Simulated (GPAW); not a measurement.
Cu2O (Cuprite): equation of state with revPBE

Crystal: Cu2O (Cuprite).

```xyz
6
Lattice="4.2600 0.0000 0.0000 0.0000 4.2600 0.0000 0.0000 0.0000 4.2600" Properties=species:S:1:pos:R:3 pbc="T T T"
Cu    3.1950    1.0650    3.1950
Cu    3.1950    3.1950    1.0650
Cu    1.0650    3.1950    3.1950
Cu    1.0650    1.0650    1.0650
O     2.1300    2.1300    2.1300
O     0.0000    0.0000    0.0000
```

```
Program             : GPAW 26.7.0
Task                : equation of state
Functional          : revPBE
Potentials or basis : the program's PAW data sets (release 1.2.1) made for this functional
Cutoff              : 800 eV
Basis               : pw
k mesh              : 5 × 5 × 5
Occupations         : fermi-dirac, width 0.05 eV
Spin                : no spin polarisation
Maxiter             : 150
Eos scales          : [0.94, 0.96, 0.98, 1.0, 1.02, 1.04, 1.06]
```

The equilibrium volume is 13.95 Å³/atom (rough: see the caveat). The bulk modulus is 101 GPa (rough).

Energy against volume, from the lowest point:
| volume (Å³/atom) | energy (meV/atom) |
| --- | --- |
| 12.112 | 96.98 |
| 12.369 | 68.31 |
| 12.627 | 45.38 |
| 12.885 | 27.54 |
| 13.142 | 14.34 |
| 13.400 | 5.34 |
| 13.658 | 0.00 |

Run time: 2.8 min on 1 thread of AMD EPYC 9R14 (Zen 4) (shared host), peak memory 0.36 GiB.

Caveat: with these Cu and Au data sets, volumes or pressures lay over 1.5 % or 2 GPa off other programs in two to four cells of ten; the minimum lies near or beyond the end of the volumes run; the run has no spin polarisation.
